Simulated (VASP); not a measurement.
# TiS3 (P2_1/m) in VASP: further runs

Runs on TiS3. Level: PBE+D3(BJ). Tasks: single point.

Everything below comes from runs of VASP 6.6.1. Logs are shortened: lines on timing, memory, paths and dates and some standing lists are left out, and cuts for length are marked.

## (1) Starting point

Symmetry: P2_1/m, No. 11, monoclinic system. Conventional cell: a = 4.904 Å, b = 3.373 Å, c = 8.682 Å, α = 90.00°, β = 97.19°, γ = 90.00°. Ti (site symmetry m) has 8 S at 2.45 to 2.61 Å as nearest neighbours. S (site symmetry m) is surrounded by 1 S at 2.05 Å. S (site symmetry m) is surrounded by 4 Ti at 2.45 to 2.61 Å. S (site symmetry m) is surrounded by 1 S at 2.05 Å.

## (2) Single point, PBE+D3(BJ)

File INCAR:

```
SYSTEM = TiS3
PREC = Accurate
ENCUT = 520
EDIFF = 1E-6
ISMEAR = 0
SIGMA = 0.01
LREAL = .FALSE.
LASPH = .TRUE.
NELM = 100
ALGO = Fast
ISIF = 2
LWAVE = .FALSE.
LCHARG = .TRUE.
GGA = PE
IVDW = 12
LELF = .TRUE.
LVHAR = .TRUE.
NBANDS = 40
```

File KPOINTS:

```
regular mesh
0
G
  8 10 4
  0 0 0
```

File POSCAR:

```
TiS3
1.0
    4.9039171532      0.0000000000      0.0179797925
    0.0000000000      3.3730224633      0.0000000000
   -1.1179231227      0.0000000000      8.6098763619
Ti S
2 6
Direct
    0.2840904711      0.2500000000      0.1550625596
    0.7159095289      0.7500000000      0.8449374404
    0.4649929559      0.2500000000      0.6749174413
    0.5350070441      0.7500000000      0.3250825587
    0.7620248990      0.2500000000      0.0516365878
    0.2379751010      0.7500000000      0.9483634122
    0.8820914592      0.2500000000      0.6690203735
    0.1179085408      0.7500000000      0.3309796265
```

Potentials or basis: VASP PAW PBE potentials, release 64 (Ti_sv, S).

Launch:

```console
> cat potpaw_PBE.64/Ti_sv/POTCAR potpaw_PBE.64/S/POTCAR > POTCAR
> mpirun -np 1 vasp_std > vasp.out
```

OUTCAR:

```text
SYSTEM = TiS3
   PREC = Accurate
   ENCUT = 520
   EDIFF = 1E-6
   ISMEAR = 0
   LREAL = .FALSE.
   LASPH = .TRUE.
   NELM = 100
   ISIF = 2
   GGA = PE
   IVDW = 12
 IVDW          = 12

 ion  position               nearest neighbor table
   1  0.284  0.250  0.155-   6 2.45   6 2.45   4 2.47   4 2.47   8 2.48   8 2.48   5 2.60   5 2.61

   2  0.716  0.750  0.845-   5 2.45   5 2.45   3 2.47   3 2.47   7 2.48   7 2.48   6 2.60   6 2.61

   3  0.465  0.250  0.675-   7 2.05   2 2.47   2 2.47
   4  0.535  0.750  0.325-   8 2.05   1 2.47   1 2.47
   5  0.762  0.250  0.052-   2 2.45   2 2.45   1 2.60   1 2.61
   6  0.238  0.750  0.948-   1 2.45   1 2.45   2 2.60   2 2.61
   7  0.882  0.250  0.669-   3 2.05   2 2.48   2 2.48
   8  0.118  0.750  0.331-   4 2.05   1 2.48   1 2.48

  LATTYP: Found a simple monoclinic cell.
 ALAT       =     4.9039501138
 B/A-ratio  =     0.6878174502
 C/A-ratio  =     1.7704400492
 COS(beta)  =    -0.1251243628

  Lattice vectors:

 A1 = (   4.9039171532,   0.0000000000,   0.0179797925)
 A2 = (   0.0000000000,   3.3730224633,   0.0000000000)
 A3 = (  -1.1179231227,   0.0000000000,   8.6098763619)

Analysis of symmetry for initial positions (statically):
=====================================================================
 Subroutine PRICEL returns:
 Original cell was already a primitive cell.

 Routine SETGRP: Setting up the symmetry group for a
 simple monoclinic supercell.

 Subroutine GETGRP returns: Found  4 space group operations
 (whereof  2 operations were pure point group operations)
 out of a pool of  4 trial point group operations.

The static configuration has the point symmetry S_2 .
 The point group associated with its full space group is C_2h.

Analysis of symmetry for dynamics (positions and initial velocities):
=====================================================================
 Subroutine PRICEL returns:
 Original cell was already a primitive cell.

 Routine SETGRP: Setting up the symmetry group for a
 simple monoclinic supercell.

 Subroutine GETGRP returns: Found  4 space group operations
 (whereof  2 operations were pure point group operations)
 out of a pool of  4 trial point group operations.

The dynamic configuration has the point symmetry S_2 .
 The point group associated with its full space group is C_2h.

 Subroutine INISYM returns: Found  4 space group operations
 (whereof  2 operations are pure point group operations),
 and found     1 'primitive' translations

----------------------------------------------------------------------------------------

                                     Primitive cell

  volume of cell :     142.4840

  direct lattice vectors                    reciprocal lattice vectors
     4.903917153  0.000000000  0.017979793     0.203821586  0.000000000  0.026464592
     0.000000000  3.373022463  0.000000000     0.000000000  0.296470009  0.000000000
    -1.117923123  0.000000000  8.609876362    -0.000425636  0.000000000  0.116090421

  length of vectors
     4.903950114  3.373022463  8.682149681     0.205532512  0.296470009  0.116091201

  position of ions in fractional coordinates (direct lattice)
     0.284090471  0.250000000  0.155062560
     0.715909529  0.750000000  0.844937440
     0.464992956  0.250000000  0.674917441
     0.535007044  0.750000000  0.325082559
     0.762024899  0.250000000  0.051636588
     0.237975101  0.750000000  0.948363412
     0.882091459  0.250000000  0.669020373
     0.117908541  0.750000000  0.330979627

  ion indices of the primitive-cell ions
   primitive index   ion index
                 1           1
                 2           2
                 3           3
                 4           4
                 5           5
                 6           6
                 7           7
                 8           8

----------------------------------------------------------------------------------------

 KPOINTS: regular mesh

Automatic generation of k-mesh.
 Grid dimensions read from file:
 generate k-points for:    8   10    4

 Generating k-lattice:

  Cartesian coordinates                     Fractional coordinates (reciprocal lattice)
     0.025477698  0.000000000  0.003308074     0.125000000  0.000000000 -0.000000000
     0.000000000  0.029647001  0.000000000     0.000000000  0.100000000  0.000000000
    -0.000106409  0.000000000  0.029022605     0.000000000  0.000000000  0.250000000

  Length of vectors
     0.025691564  0.029647001  0.029022800

  Shift w.r.t. Gamma in fractional coordinates (k-lattice)
     0.000000000  0.000000000  0.000000000

 Subroutine IBZKPT returns following result:
 ===========================================

 Found    108 irreducible k-points:

 Following reciprocal coordinates:
            Coordinates               Weight
  0.000000  0.000000  0.000000      1.000000
  0.125000  0.000000  0.000000      2.000000
  0.250000  0.000000  0.000000      2.000000
  0.375000  0.000000  0.000000      2.000000
  0.500000  0.000000  0.000000      1.000000
  0.000000  0.100000  0.000000      2.000000
[... 16 lines left out ...]
  0.250000  0.400000  0.000000      4.000000
  0.375000  0.400000  0.000000      4.000000
 [... further k-points ...]
   k-points           NKPTS =    108   k-points in BZ     NKDIM =    108   number of bands    NBANDS=     40
   number of dos      NEDOS =    301   number of ions     NIONS =      8
   total plane-waves  NPLWV =  70560
   dimension x,y,z NGX =    36 NGY =   28 NGZ =   70
   dimension x,y,z NGXF=    72 NGYF=   56 NGZF=  140
   ions per type =               2   6
   NGX,Y,Z   is equivalent  to a cutoff of  12.20, 13.80, 13.40 a.u.
   NGXF,Y,Z  is equivalent  to a cutoff of  24.41, 27.60, 26.81 a.u.
 SYSTEM =  TiS3
   PREC   = accura    normal or accurate (medium, high low for compatibility)
   ISTART =      0    job   : 0-new  1-cont  2-samecut
   ICHARG =      2    charge: 1-file 2-atom 10-const
   ISPIN  =      1    spin polarized calculation?
   LNONCOLLINEAR =      F non collinear calculations
   LSORBIT =      F    spin-orbit coupling
   LASPH  =      T    aspherical Exc in radial PAW
   ENCUT  =  520.0 eV  38.22 Ry    6.18 a.u.   9.12  6.27 16.14*2*pi/ulx,y,z
   NELM   =    100;   NELMIN=  2; NELMDL= -5     # of ELM steps
   EDIFF  = 0.1E-05   stopping-criterion for ELM
   LREAL  =      F    real-space projection
   EDIFFG = 0.1E-04   stopping-criterion for IOM
   NSW    =      0    number of steps for IOM
   IBRION =     -1    ionic relax: 0-MD 1-quasi-New 2-CG
   NFREE  =      0    steps in history (QN), initial steepest desc. (CG)
   ISIF   =      2    stress and relaxation
   ISYM   =      2    0-nonsym 1-usesym 2-fastsym
   POTIM  = 0.5000    time-step for ionic-motion
   TEBEG  =    0.0;   TEEND  =   0.0 temperature during run
   PSTRESS=    0.0 pullay stress
   NELECT =      60.0000    total number of electrons
   NUPDOWN=      -1.0000    fix difference up-down
   EMIN   =  10.00;   EMAX   =-10.00  energy-range for DOS
   EFERMI =   0.00;   METHOD = LEGACY
   ISMEAR =     0;   SIGMA  =   0.01  broadening in eV -4-tet -1-fermi 0-gaus
   EFERMI_NEDOS =   21; number of points for ismear=-14 and -15
   IALGO  =     68    algorithm
   IMIX   =      4    mixing-type and parameters
     AMIX     =   0.40;   BMIX     =  1.00
     AMIX_MAG =   1.60;   BMIX_MAG =  1.00
  volume/ion in A,a.u.               =      17.81       120.19
  Fermi-wavevector in a.u.,A,eV,Ry     =   1.227072  2.318829 20.486358  1.505705
  Thomas-Fermi vector in A             =   2.362049
   LORBIT       =      0    0 simple, 1 ext, 2 COOP (PROOUT), +10 PAW based schemes
   GGA     = PE    functional components
   LHFCALC =     F    Hartree Fock is set to
   AEXX    =    0.0000 exact exchange contribution
   IVDW    =    12    specifies the selected vdW correction
   LEPSILON=     F    determine dielectric tensor
   LRPA    =     F    only Hartree local field effects (RPA)
 non-spin polarized calculation
 RMM-DIIS sequential band-by-band and
 Gauss-broadening in eV      SIGMA  =   0.01
  energy-cutoff  :      520.00
  volume of cell :      142.48
 maximum number of plane-waves:      3860
   NGX = 19   NGY = 13   NGZ = 33

 number of electron      59.9999997 magnetization

 Free energy of the ion-electron system (eV)
  ---------------------------------------------------
  ext. energy  EPLUGINS =         0.00000000
  ---------------------------------------------------
  free energy    TOTEN  =       -48.08772012 eV

  energy without entropy =      -48.08772012  energy(sigma->0) =      -48.08772012

 E-fermi :   6.2967     XC(G=0): -10.3754

 val. band max:        6.2158217086   @ k =   0.1250   0.0000   0.0000
 cond. band min:       6.4459244466   @ k =   0.0000   0.0000   0.5000
 fundamental gap:      0.2301027379
 Fermi energy:         6.2966812294

 k-point     1 :       0.0000    0.0000    0.0000
  band No.  band energies     occupation
      1     -50.9123      2.00000
      2     -50.9110      2.00000
      3     -27.2656      2.00000
      4     -27.2496      2.00000
      5     -27.2038      2.00000
      6     -27.2000      2.00000
[... 32 lines left out ...]
     39       9.2834      0.00000
     40       9.4853      0.00000

 k-point     2 :       0.1250    0.0000    0.0000
  band No.  band energies     occupation
      1     -50.9123      2.00000
      2     -50.9110      2.00000
      3     -27.2650      2.00000
      4     -27.2503      2.00000
      5     -27.2037      2.00000
      6     -27.2002      2.00000
[... 32 lines left out ...]
     39       9.3231      0.00000
     40       9.5875      0.00000

 k-point     3 :       0.2500    0.0000    0.0000
  band No.  band energies     occupation
      1     -50.9121      2.00000
      2     -50.9111      2.00000
      3     -27.2633      2.00000
      4     -27.2520      2.00000
      5     -27.2032      2.00000
      6     -27.2006      2.00000
[... 32 lines left out ...]
     39       9.3794      0.00000
     40      10.2026      0.00000

 k-point     4 :       0.3750    0.0000    0.0000
  band No.  band energies     occupation
      1     -50.9119      2.00000
      2     -50.9114      2.00000
      3     -27.2608      2.00000
      4     -27.2546      2.00000
      5     -27.2026      2.00000
      6     -27.2012      2.00000
[... 32 lines left out ...]
     39       9.5694      0.00000
     40       9.8009      0.00000
[... 772 lines left out ...]
     39       9.6524      0.00000
     40       9.9388      0.00000

 k-point    23 :       0.2500    0.4000    0.0000
  band No.  band energies     occupation
      1     -50.9050      2.00000
      2     -50.9047      2.00000
      3     -27.3038      2.00000
      4     -27.3025      2.00000
      5     -27.2405      2.00000
      6     -27.2366      2.00000
[... 32 lines left out ...]
     39       9.9377      0.00000
     40      10.2061      0.00000

 k-point    24 :       0.3750    0.4000    0.0000
  band No.  band energies     occupation
      1     -50.9049      2.00000
      2     -50.9048      2.00000
      3     -27.3033      2.00000
      4     -27.3027      2.00000
      5     -27.2397      2.00000
      6     -27.2376      2.00000
[... 32 lines left out ...]
     39       9.5183      0.00000
     40       9.7341      0.00000

 [... further k-points ...]

------------------------ aborting loop because EDIFF is reached ----------------------------------------

 Edisp (eV)   -3.17494

 E8    (eV) :    -1.2574

  FORCE on cell =-STRESS in cart. coord.  units (eV):
  Direction    XX          YY          ZZ          XY          YZ          ZX
  --------------------------------------------------------------------------------------
  -------------------------------------------------------------------------------------
  Total      -0.58364    -0.06424    -0.03447     0.00000     0.00000     0.01181
  in kB      -6.56282    -0.72235    -0.38763     0.00000     0.00000     0.13285
  external pressure =       -2.56 kB  Pullay stress =        0.00 kB

 VOLUME and BASIS-vectors are now :
 -----------------------------------------------------------------------------
  energy-cutoff  :      520.00
  volume of cell :      142.48
      direct lattice vectors                 reciprocal lattice vectors
     4.903917153  0.000000000  0.017979793     0.203821586  0.000000000  0.026464592
     0.000000000  3.373022463  0.000000000     0.000000000  0.296470009  0.000000000
    -1.117923123  0.000000000  8.609876362    -0.000425636  0.000000000  0.116090421

 POSITION                                       TOTAL-FORCE (eV/Angst)
 -----------------------------------------------------------------------------------
      1.21981      0.84326      1.34018         0.000082      0.000000     -0.004988
      2.56619      2.52977      7.28768        -0.000082      0.000000      0.004988
      1.52578      0.84326      5.81932         0.146946      0.000000     -0.006967
      2.26021      2.52977      2.80854        -0.146946      0.000000      0.006967
      3.67918      0.84326      0.45829         0.000187      0.000000     -0.002386
      0.10681      2.52977      8.16957        -0.000187      0.000000      0.002386
      3.57779      0.84326      5.77604        -0.147373      0.000000     -0.000954
      0.20820      2.52977      2.85181         0.147373     -0.000000      0.000954
 -----------------------------------------------------------------------------------
    total drift:                               -0.000000     -0.000000      0.000000

  FREE ENERGIE OF THE ION-ELECTRON SYSTEM (eV)
  ---------------------------------------------------
  free  energy   TOTEN  =       -51.2626575824 eV

  energy  without entropy=      -51.2626575824  energy(sigma->0) =      -51.26265758
```

Run time: 12 min. Hardware: 1 thread of Intel Xeon 6975P-C (Granite Rapids), shared host; peak memory 0.58 GiB.

Results:

```
Free energy                : -51.2627 eV
Pressure                   : -0.3 GPa
Largest force              : 0.147 eV/Å
Band gap on the k mesh     : 0.23 eV, indirect (least direct gap 0.30 eV)
Dispersion energy per atom : -0.397 eV
```

Forces in eV/Å, atoms in the order of the input:
```
Ti   0.000  0.000 -0.005
Ti   0.000  0.000  0.005
S    0.147  0.000 -0.007
S   -0.147  0.000  0.007
S    0.000  0.000 -0.002
S    0.000  0.000  0.002
S   -0.147  0.000 -0.001
S    0.147  0.000  0.001
```

Stress tensor (GPa, compression positive):
```
-0.66  0.00  0.01
 0.00 -0.07  0.00
 0.01  0.00 -0.04
```

A k mesh can miss the band edges. PBE gaps usually lie below the measured ones, often by a third to a half.

## (3) Single point, PBE+D3(BJ) ((0 0 1) slab cut from the bulk)

File INCAR:

```
  PREC = Accurate
  ENCUT = 520
  EDIFF = 1E-6
  ISMEAR = 0
  SIGMA = 0.05
  LREAL = F
  LASPH = T
  NELM = 100
  ALGO = Fast
  ISIF = 2
  LWAVE = F
  LCHARG = F
  LDIPOL = T
  IDIPOL = 3
  DIPOL = 0.5 0.5 0.500
  GGA = PE
  IVDW = 12
  NBANDS = 60
```

File KPOINTS:

```
Automatic mesh
0
Gamma
  10 7 1
```

File POSCAR:

```
TiS2
1.0
    3.3730224633      0.0000000000      0.0000000000
    0.0000000000      4.9039501137      0.0000000000
    0.0000000000      0.0000000000     26.2853093443
Ti S
4 8
Direct
    0.2500000000      0.5287346078      0.2853304826
    0.7500000000      0.0282150262      0.3869610959
    0.2500000000      0.3072094248      0.6130389041
    0.7500000000      0.8066898432      0.7146695174
    0.2500000000      0.0278887225      0.3192240446
    0.7500000000      0.5290609115      0.3530675339
    0.2500000000      0.2414678878      0.4426780814
    0.2500000000      0.8230630354      0.4446106002
    0.7500000000      0.5123614156      0.5553893998
    0.7500000000      0.0939565632      0.5573219186
    0.2500000000      0.8063635395      0.6469324661
    0.7500000000      0.3075357285      0.6807759554
```

Potentials or basis: VASP PAW PBE potentials, release 64 (Ti_sv, S).

Launch:

```console
> cat potpaw_PBE.64/Ti_sv/POTCAR potpaw_PBE.64/S/POTCAR > POTCAR
> mpirun -np 1 vasp_std > vasp.out
```

OUTCAR:

```text
PREC = Accurate
   ENCUT = 520
   EDIFF = 1E-6
   ISMEAR = 0
   LREAL = F
   LASPH = T
   NELM = 100
   ISIF = 2
   GGA = PE
   IVDW = 12
 IVDW          = 12

 ion  position               nearest neighbor table
   1  0.250  0.529  0.285-   6 2.45   6 2.45   5 2.60   5 2.61
   2  0.750  0.028  0.387-   5 2.45   5 2.45   7 2.47   7 2.47   8 2.48   8 2.48   6 2.60   6 2.61

   3  0.250  0.307  0.613-  12 2.45  12 2.45  10 2.47  10 2.47   9 2.48   9 2.48  11 2.60  11 2.61
[... 1758 lines left out ...]

 VOLUME and BASIS-vectors are now :
 -----------------------------------------------------------------------------
  energy-cutoff  :      520.00
  volume of cell :      434.79
      direct lattice vectors                 reciprocal lattice vectors
     3.373022463  0.000000000  0.000000000     0.296470009  0.000000000  0.000000000
     0.000000000  4.903950114  0.000000000     0.000000000  0.203917246  0.000000000
     0.000000000  0.000000000 26.285309344     0.000000000  0.000000000  0.038044064

 POSITION                                       TOTAL-FORCE (eV/Angst)
 -----------------------------------------------------------------------------------
      0.84326      2.59289      7.50000        -0.000000     -0.002990      1.997376
      2.52977      0.13837     10.17139         0.000000      0.008678      0.208672
      0.84326      1.50654     16.11392        -0.000000     -0.008678     -0.208672
      2.52977      3.95597     18.78531         0.000000      0.002990     -1.997376
      0.84326      0.13676      8.39090        -0.000000      0.014177     -1.583024
      2.52977      2.59449      9.28049        -0.000000     -0.020967     -0.649158
      0.84326      1.18415     11.63593        -0.000000     -0.020498      0.019763
      0.84326      4.03626     11.68673        -0.000000      0.023446      0.001385
      2.52977      2.51259     14.59858         0.000000     -0.023446     -0.001385
      2.52977      0.46076     14.64938        -0.000000      0.020498     -0.019763
      0.84326      3.95437     17.00482        -0.000000      0.020967      0.649158
      2.52977      1.50814     17.89441         0.000000     -0.014177      1.583024
 -----------------------------------------------------------------------------------
    total drift:                                0.000000      0.000022     -0.000022

  FREE ENERGIE OF THE ION-ELECTRON SYSTEM (eV)
  ---------------------------------------------------
  free  energy   TOTEN  =       -75.8775801897 eV

  energy  without entropy=      -75.8421744892  energy(sigma->0) =      -75.85987734

 vacuum level on the upper side and lower side of the slab         4.952         4.952
```

stdout:

```text
POSCAR found type information on POSCAR TiS
 POSCAR found :  2 types and      12 ions
 scaLAPACK will be used
 LDA part: xc-table for (Slater+PW92), standard interpolation
 POSCAR, INCAR and KPOINTS ok, starting setup
 FFT: planning ... GRIDC
 FFT: planning ... GRID_SOFT
 FFT: planning ... GRID
 WAVECAR not read
 entering main loop
WARNING in EDDRMM: call to ZHEGV failed, returncode =   8  4     49
WARNING in EDDRMM: call to ZHEGV failed, returncode =   8  4     18
WARNING in EDDRMM: call to ZHEGV failed, returncode =   8  4     13
WARNING in EDDRMM: call to ZHEGV failed, returncode =   6  3     39
WARNING in EDDRMM: call to ZHEGV failed, returncode =   8  4     37
WARNING in EDDRMM: call to ZHEGV failed, returncode =   6  3     34
WARNING in EDDRMM: call to ZHEGV failed, returncode =   6  3     26
WARNING in EDDRMM: call to ZHEGV failed, returncode =   8  4     11
WARNING in EDDRMM: call to ZHEGV failed, returncode =   6  3     29
WARNING in EDDRMM: call to ZHEGV failed, returncode =   8  4     52
WARNING in EDDRMM: call to ZHEGV failed, returncode =   8  4     21
WARNING in EDDRMM: call to ZHEGV failed, returncode =   6  3     36
```

Wall time 31 min (1 thread of Intel Xeon 6975P-C (Granite Rapids), shared host); peak memory 0.72 GiB.

What came out:

| Quantity | Value |
| --- | --- |
| Free energy | -75.8776 eV |
| Largest force | 1.997 eV/Å |
| Band gap on the k mesh | none (metal or under the smearing width) |
| Dispersion energy per atom | -0.340 eV |

Forces in eV/Å, atoms in the order of the input:
```
Ti   0.000 -0.003  1.997
Ti   0.000  0.009  0.209
Ti   0.000 -0.009 -0.209
Ti   0.000  0.003 -1.997
S    0.000  0.014 -1.583
S    0.000 -0.021 -0.649
S    0.000 -0.020  0.020
S    0.000  0.023  0.001
S    0.000 -0.023 -0.001
S    0.000  0.020 -0.020
S    0.000  0.021  0.649
S    0.000 -0.014  1.583
```
